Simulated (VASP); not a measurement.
# Na3Cl (P4/mmm) in VASP: a series of runs

The runs below take Na3Cl through single point, with PBE.

All numbers are computed with VASP 6.6.1; they aren't measurements. Logs are shortened: lines on timing, memory, paths and dates and some standing lists are left out, and cuts for length are marked.

## Step 1: The crystal as given

The structure is tetragonal, space group P4/mmm (No. 123). Conventional cell: a = 3.486 Å, b = 3.486 Å, c = 9.487 Å, α = 90.00°, β = 90.00°, γ = 90.00°. Na (site symmetry 4/mmm) has 12 Na at 3.49 to 3.95 Å as nearest neighbours. Na (site symmetry 4mm) has 4 Cl at 2.97 Å and 1 Na at 3.31 Å as nearest neighbours. Cl (site symmetry 4/mmm) is surrounded by 8 Na at 2.97 Å.

The cell comes from a database or a generator and needn't be the stable form of this composition.

## Step 2: Single point, PBE

Contents of INCAR:

```
SYSTEM = Na3Cl
ALGO = Normal ; EDIFF = 1E-6
ENCUT = 520 ; GGA = PE
ISIF = 2 ; ISMEAR = 0
LASPH = .TRUE. ; LCHARG = .TRUE.
LELF = .TRUE. ; LREAL = .FALSE.
LVHAR = .TRUE. ; LWAVE = .FALSE.
NBANDS = 22 ; NELM = 100
PREC = Accurate ; SIGMA = 0.1
```

Contents of KPOINTS:

```
k-points
0
G
  1 1 1
  0 0 0
```

Contents of POSCAR:

```
Na3Cl
1.0
    3.4864163500      0.0000000000      0.0000000000
    0.0000000000      3.4864163500      0.0000000000
    0.0000000000      0.0000000000      9.4869652300
Na Cl
3 1
Direct
    0.0000000000      0.0000000000      0.5000000000
    0.5000000000      0.5000000000      0.8256670200
    0.5000000000      0.5000000000      0.1743329800
    0.0000000000      0.0000000000      0.0000000000
```

Potentials or basis: VASP PAW PBE potentials, release 64 (Na_pv, Cl).

Launch:

```
$ cat potpaw_PBE.64/Na_pv/POTCAR potpaw_PBE.64/Cl/POTCAR > POTCAR
$ mpirun -np 1 vasp_gam > vasp.out
```

OUTCAR:

```text
SYSTEM = Na3Cl
   EDIFF = 1E-6
   ENCUT = 520
   GGA = PE
   ISIF = 2
   ISMEAR = 0
   LASPH = .TRUE.
   LREAL = .FALSE.
   NELM = 100
   PREC = Accurate

 ion  position               nearest neighbor table
   1  0.000  0.000  0.500-
   2  0.500  0.500  0.826-
   3  0.500  0.500  0.174-
   4  0.000  0.000  0.000-

  LATTYP: Found a simple tetragonal cell.
 ALAT       =     3.4864163500
 C/A-ratio  =     2.7211222865

  Lattice vectors:

 A1 = (   3.4864163500,   0.0000000000,   0.0000000000)
 A2 = (   0.0000000000,   3.4864163500,   0.0000000000)
 A3 = (   0.0000000000,   0.0000000000,   9.4869652300)

Analysis of symmetry for initial positions (statically):
=====================================================================
 Subroutine PRICEL returns:
 Original cell was already a primitive cell.

 Routine SETGRP: Setting up the symmetry group for a
 simple tetragonal supercell.

 Subroutine GETGRP returns: Found 16 space group operations
 (whereof 16 operations were pure point group operations)
 out of a pool of 16 trial point group operations.

The static configuration has the point symmetry D_4h.

Analysis of symmetry for dynamics (positions and initial velocities):
=====================================================================
 Subroutine PRICEL returns:
 Original cell was already a primitive cell.

 Routine SETGRP: Setting up the symmetry group for a
 simple tetragonal supercell.

 Subroutine GETGRP returns: Found 16 space group operations
 (whereof 16 operations were pure point group operations)
 out of a pool of 16 trial point group operations.

The dynamic configuration has the point symmetry D_4h.

 Subroutine INISYM returns: Found 16 space group operations
 (whereof 16 operations are pure point group operations),
 and found     1 'primitive' translations

----------------------------------------------------------------------------------------

                                     Primitive cell

  volume of cell :     115.3150

  direct lattice vectors                    reciprocal lattice vectors
     3.486416350  0.000000000  0.000000000     0.286827475  0.000000000  0.000000000
     0.000000000  3.486416350  0.000000000     0.000000000  0.286827475  0.000000000
     0.000000000  0.000000000  9.486965230     0.000000000  0.000000000  0.105407786

  length of vectors
     3.486416350  3.486416350  9.486965230     0.286827475  0.286827475  0.105407786

  position of ions in fractional coordinates (direct lattice)
     0.000000000  0.000000000  0.500000000
     0.500000000  0.500000000  0.825667020
     0.500000000  0.500000000  0.174332980
     0.000000000  0.000000000  0.000000000

  ion indices of the primitive-cell ions
   primitive index   ion index
                 1           1
                 2           2
                 3           3
                 4           4

----------------------------------------------------------------------------------------

 KPOINTS: k-points

Automatic generation of k-mesh.
 Grid dimensions read from file:
 generate k-points for:    1    1    1

 Generating k-lattice:

  Cartesian coordinates                     Fractional coordinates (reciprocal lattice)
     0.286827475  0.000000000  0.000000000     1.000000000  0.000000000  0.000000000
     0.000000000  0.286827475  0.000000000     0.000000000  1.000000000  0.000000000
     0.000000000  0.000000000  0.105407786     0.000000000  0.000000000  1.000000000

  Length of vectors
     0.286827475  0.286827475  0.105407786

  Shift w.r.t. Gamma in fractional coordinates (k-lattice)
     0.000000000  0.000000000  0.000000000

 Subroutine IBZKPT returns following result:
 ===========================================

 Found      1 irreducible k-points:

 Following reciprocal coordinates:
            Coordinates               Weight
  0.000000  0.000000  0.000000      1.000000
   k-points           NKPTS =      1   k-points in BZ     NKDIM =      1   number of bands    NBANDS=     22
   number of dos      NEDOS =    301   number of ions     NIONS =      4
   total plane-waves  NPLWV =  56448
   dimension x,y,z NGX =    28 NGY =   28 NGZ =   72
   dimension x,y,z NGXF=    56 NGYF=   56 NGZF=  144
   ions per type =               3   1
   NGX,Y,Z   is equivalent  to a cutoff of  13.35, 13.35, 12.62 a.u.
   NGXF,Y,Z  is equivalent  to a cutoff of  26.70, 26.70, 25.23 a.u.
 SYSTEM =  Na3Cl
   PREC   = accura    normal or accurate (medium, high low for compatibility)
   ISTART =      0    job   : 0-new  1-cont  2-samecut
   ICHARG =      2    charge: 1-file 2-atom 10-const
   ISPIN  =      1    spin polarized calculation?
   LNONCOLLINEAR =      F non collinear calculations
   LSORBIT =      F    spin-orbit coupling
   LASPH  =      T    aspherical Exc in radial PAW
   ENCUT  =  520.0 eV  38.22 Ry    6.18 a.u.   6.48  6.48 17.64*2*pi/ulx,y,z
   NELM   =    100;   NELMIN=  2; NELMDL= -5     # of ELM steps
   EDIFF  = 0.1E-05   stopping-criterion for ELM
   LREAL  =      F    real-space projection
   EDIFFG = 0.1E-04   stopping-criterion for IOM
   NSW    =      0    number of steps for IOM
   IBRION =     -1    ionic relax: 0-MD 1-quasi-New 2-CG
   NFREE  =      0    steps in history (QN), initial steepest desc. (CG)
   ISIF   =      2    stress and relaxation
   ISYM   =      2    0-nonsym 1-usesym 2-fastsym
   POTIM  = 0.5000    time-step for ionic-motion
   TEBEG  =    0.0;   TEEND  =   0.0 temperature during run
   PSTRESS=    0.0 pullay stress
   NELECT =      28.0000    total number of electrons
   NUPDOWN=      -1.0000    fix difference up-down
   EMIN   =  10.00;   EMAX   =-10.00  energy-range for DOS
   EFERMI =   0.00;   METHOD = LEGACY
   ISMEAR =     0;   SIGMA  =   0.10  broadening in eV -4-tet -1-fermi 0-gaus
   EFERMI_NEDOS =   21; number of points for ismear=-14 and -15
   IALGO  =     38    algorithm
   IMIX   =      4    mixing-type and parameters
     AMIX     =   0.40;   BMIX     =  1.00
     AMIX_MAG =   1.60;   BMIX_MAG =  1.00
  volume/ion in A,a.u.               =      28.83       194.55
  Fermi-wavevector in a.u.,A,eV,Ry     =   1.021329  1.930032 14.192407  1.043112
  Thomas-Fermi vector in A             =   2.154947
   LORBIT       =      0    0 simple, 1 ext, 2 COOP (PROOUT), +10 PAW based schemes
   GGA     = PE    functional components
   LHFCALC =     F    Hartree Fock is set to
   AEXX    =    0.0000 exact exchange contribution
   IVDW    =     0    specifies the selected vdW correction
   LEPSILON=     F    determine dielectric tensor
   LRPA    =     F    only Hartree local field effects (RPA)
 non-spin polarized calculation
 Gauss-broadening in eV      SIGMA  =   0.10
  energy-cutoff  :      520.00
  volume of cell :      115.32
 maximum number of plane-waves:      1554
 NGX is ok and might be reduce to    28
   NGX = 13   NGY = 13   NGZ = 35

 number of electron      27.9999988 magnetization

 Free energy of the ion-electron system (eV)
  ---------------------------------------------------
  ext. energy  EPLUGINS =         0.00000000
  ---------------------------------------------------
  free energy    TOTEN  =        -9.75397171 eV

  energy without entropy =       -9.75397171  energy(sigma->0) =       -9.75397171

 E-fermi :  -0.2100     XC(G=0):  -7.2137

 val. band max:       -0.7309974809   @ k =   0.0000   0.0000   0.0000
 cond. band min:       1.3266127471   @ k =   0.0000   0.0000   0.0000
 fundamental gap:      2.0576102280
 Fermi energy:        -0.2100220553

 k-point     1 :       0.0000    0.0000    0.0000
  band No.  band energies     occupation
      1     -23.8681      2.00000
      2     -23.8322      2.00000
      3     -23.8152      2.00000
      4     -23.8152      2.00000
      5     -23.8117      2.00000
      6     -23.8117      2.00000
      7     -22.4446      2.00000
      8     -22.4055      2.00000
      9     -22.4055      2.00000
     10     -15.3476      2.00000
     11      -4.3474      2.00000
     12      -2.5063      2.00000
     13      -2.5063      2.00000
     14      -0.7310      2.00000
     15       1.3266      0.00000
     16       2.6033      0.00000
     17       5.2377      0.00000
     18       7.0771      0.00000
     19       7.4888      0.00000
     20      10.3776      0.00000
     21      10.3776      0.00000
     22      10.5572      0.00000

------------------------ aborting loop because EDIFF is reached ----------------------------------------

  FORCE on cell =-STRESS in cart. coord.  units (eV):
  Direction    XX          YY          ZZ          XY          YZ          ZX
  --------------------------------------------------------------------------------------
  -------------------------------------------------------------------------------------
  Total        3.6088870      3.6088870     -1.4761876      0.0000000     -0.0000000     -0.0000000
  in kB       50.1415845     50.1415845    -20.5100309      0.0000000     -0.0000000     -0.0000000
  external PRESSURE =      26.5910461 kB  Pullay stress =       0.0000000 kB

 VOLUME and BASIS-vectors are now :
 -----------------------------------------------------------------------------
  energy-cutoff  :      520.00
  volume of cell :      115.32
      direct lattice vectors                 reciprocal lattice vectors
     3.486416350  0.000000000  0.000000000     0.286827475  0.000000000  0.000000000
     0.000000000  3.486416350  0.000000000     0.000000000  0.286827475  0.000000000
     0.000000000  0.000000000  9.486965230     0.000000000  0.000000000  0.105407786

 POSITION                                       TOTAL-FORCE (eV/Angst)
 -----------------------------------------------------------------------------------
      0.00000      0.00000      4.74348        -0.000000      0.000000      0.000000
      1.74321      1.74321      7.83307         0.000000     -0.000000     -0.477378
      1.74321      1.74321      1.65389        -0.000000     -0.000000      0.477378
      0.00000      0.00000      0.00000        -0.000000      0.000000      0.000000
 -----------------------------------------------------------------------------------
    total drift:                                0.000000      0.000000      0.000000

  FREE ENERGIE OF THE ION-ELECTRON SYSTEM (eV)
  ---------------------------------------------------
  free  energy   TOTEN  =        -9.7539717092 eV

  energy  without entropy=       -9.7539717092  energy(sigma->0) =       -9.75397171
```

It took 3.8 s on 1 thread of AMD EPYC 9R45 (Zen 5), shared host; peak memory 0.17 GiB.

Results:

| Property | Result |
| --- | --- |
| Free energy | -9.7540 eV |
| Pressure | 2.7 GPa |
| Largest force | 0.477 eV/Å |
| Band gap on the k mesh | 2.06 eV, direct |

Forces in eV/Å, atoms in the order of the input:
```
Na   0.000  0.000  0.000
Na   0.000  0.000 -0.477
Na   0.000  0.000  0.477
Cl   0.000  0.000  0.000
```

Stress tensor (GPa, compression positive):
```
 5.01  0.00  0.00
 0.00  5.01  0.00
 0.00  0.00 -2.05
```

Caveat: the k mesh is coarse (spacing up to 1.80 Å⁻¹), so the values aren't converged; an odd mesh through Γ misses points on the zone boundary, where band edges often lie.

(Part 1 of 2 ends here.)
